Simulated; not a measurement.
MgPd3:

```xyz
4
Lattice="3.9360 0.0000 0.0000 0.0000 3.9360 0.0000 0.0000 0.0000 3.9360" Properties=species:S:1:pos:R:3 pbc="T T T"
Pd    1.9680    0.0000    1.9680
Pd    1.9680    1.9680    0.0000
Pd    0.0000    1.9680    1.9680
Mg    0.0000    0.0000    0.0000
```

The cell comes from a database or a generator and needn't be the stable form of this composition.

- Program: an electronic-structure code
- Task: single point
- Functional: PBE
- Potentials or basis: built-in PAW
- Cutoff: 420 eV (not typed: the program's choice for these potentials)
- k mesh: 7 × 7 × 7
- Occupations: fermi-dirac, width 0.05 eV
- Spin: no spin polarisation

On this cell: pressure 3.5 GPa; largest force zero by symmetry; band gap on the k mesh none (metal or under the smearing width).

The same run follows on a disturbed copy (atoms moved at random, drawn with an rms of 0.05 Å):

```
Pd Mg
1.0
     3.93603    0.00000    0.00000
     0.00000    3.93603    0.00000
     0.00000    0.00000    3.93603
Pd Mg
3 1
Direct
  0.50255 0.99951 0.51558
  0.49992 0.50932 0.01409
  0.99367 0.50898 0.49832
  0.99864 0.00810 0.99616
```

Task: What changes?

Result: The energy (extrapolated to zero smearing) moves by +6.9 meV/atom; pressure 3.8 GPa; largest force 0.469 eV/Å; band gap on the k mesh none (metal or under the smearing width).

Forces in eV/Å, atoms in the order of the input:
```
Pd  -0.211  0.354 -0.225
Pd  -0.137 -0.200 -0.244
Pd   0.284 -0.191  0.267
Mg   0.065  0.037  0.202
```

Stress tensor (GPa, compression positive):
```
 3.91 -0.09  0.14
-0.09  3.62  0.01
 0.14  0.01  3.77
```

Of two timed runs behind this (PBE single point; inputs of 4 atoms), the shorter took 1.3 s of wall time and the longer 26 s, on 2 threads of Arm Neoverse V1. Launch command: `dft run input.yaml --threads 2 --pin off --max-ram 5120MiB --backend cpu --events-out ev --progress --plain --runs-dir out`. The hosts were shared with other jobs. The program was a development build.
